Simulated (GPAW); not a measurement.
NbTe2:

```
CELL_PARAMETERS angstrom
3.72046 0.00000 0.00000
-1.86023 3.22202 0.00000
0.00000 0.00000 7.14827
ATOMIC_POSITIONS crystal
Te 0.33333 0.66667 0.25437
Te 0.66667 0.33333 0.74563
Nb 0.00000 0.00000 0.00000
```

Measurements of this composition are mostly on another form, of space group No. 12.

Base run:

```yaml
Program: GPAW 26.7.0
Functional: RPBE
Potentials_or_basis: the program's PAW data sets (release 1.2.1) made for this functional
Cutoff: 600 eV
Basis: pw
k_mesh: 8 × 8 × 4
Occupations: gaussian, width 0.1 eV
Spin: no spin polarisation
```

Its results: band gap on the k mesh none (metal or under the smearing width); pressure 1.0 GPa; largest force 0.128 eV/Å.

Problem. The run is repeated on the same cell with these changes: functional from RPBE to LDA; occupations from gaussian, width 0.1 eV to gaussian, width 0.05 eV. What comes out?

Solution. Band gap on the k mesh none (metal or under the smearing width); pressure -5.8 GPa; largest force 0.393 eV/Å.

Caveats: this functional lacks dispersion, which binds the layers, so the pressure and a relaxed spacing across them are unreliable (some runs).

Wall times with 3 atoms in the input: LDA single point, 48 s; RPBE single point, 52 s. They ran on one thread of Intel Xeon Platinum 8259CL (Skylake/Cascade Lake). The times give a sense of scale, and aren't a controlled comparison. The hosts were shared with other jobs.
